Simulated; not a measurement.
Crystal: Al2O3.

```
Al O
1.0
     2.39880    1.38495    4.46271
    -2.39880    1.38495    4.46271
     0.00000   -2.76990    4.46271
Al O
4 6
Cartesian
  0.0000 0.0000 9.2806
  0.0000 0.0000 4.1075
  0.0000 0.0000 6.6941
  0.0000 0.0000 0.0000
  -0.6910 -1.2973 5.4640
  -1.4690 -0.0502 7.9241
  0.7780 -1.2471 7.9241
  -0.7780 1.2471 5.4640
  1.4690 0.0502 5.4640
  0.6910 1.2973 7.9241
```

Measurements of this composition are mostly on another form, of space group No. 167.

Base run:

```yaml
Program: an electronic-structure code
Functional: PBE
Potentials_or_basis: built-in PAW
Cutoff: 250 eV
Density_cutoff: 1000 eV
k_mesh: 7 × 7 × 7
Occupations: fermi-dirac, width 0.05 eV
Spin: no spin polarisation
```

Its results: band gap on the k mesh 5.83 eV, direct; pressure 11.3 GPa; largest force 0.678 eV/Å.

Question: After a change of settings the same cell gave: band gap on the k mesh 6.08 eV, direct; pressure 7.9 GPa; largest force 0.233 eV/Å. Which change was it?
A. functional from PBE to LDA; cutoff from 250 eV to 420 eV (not typed: the program's choice for these potentials)
B. cutoff from 250 eV to 420 eV (not typed: the program's choice for these potentials); k mesh from 7 × 7 × 7 to 2 × 2 × 2
C. functional from PBE to r2SCAN; cutoff from 250 eV to 500 eV (not typed: the program's choice for these potentials)

Answer: B.

Caveats: some runs use coarse meshes; odd divisions of the mesh miss points on the zone boundary, where band edges often lie, so the gap on the mesh can be too wide (some runs); the pressure holds a Pulay correction of +88.3 GPa for the finite cutoff (some runs); the cutoff lies under the one recommended for these potentials (some runs).

Wall-clock times with 10 atoms in the input: PBE single point (3 runs), 0.47 to 2.3 s each; LDA band structure, 16 s; r2SCAN band structure, 26 s. They ran on 4 threads of Arm Neoverse N1 or Arm Neoverse V1. Launch command: `dft run input.yaml --threads 4 --pin off --max-ram 11264MiB --backend cpu --events-out ev --progress --plain --runs-dir out`. The times give a sense of scale, and aren't a controlled comparison. The hosts were shared, so the times are rough. The program was a development build.
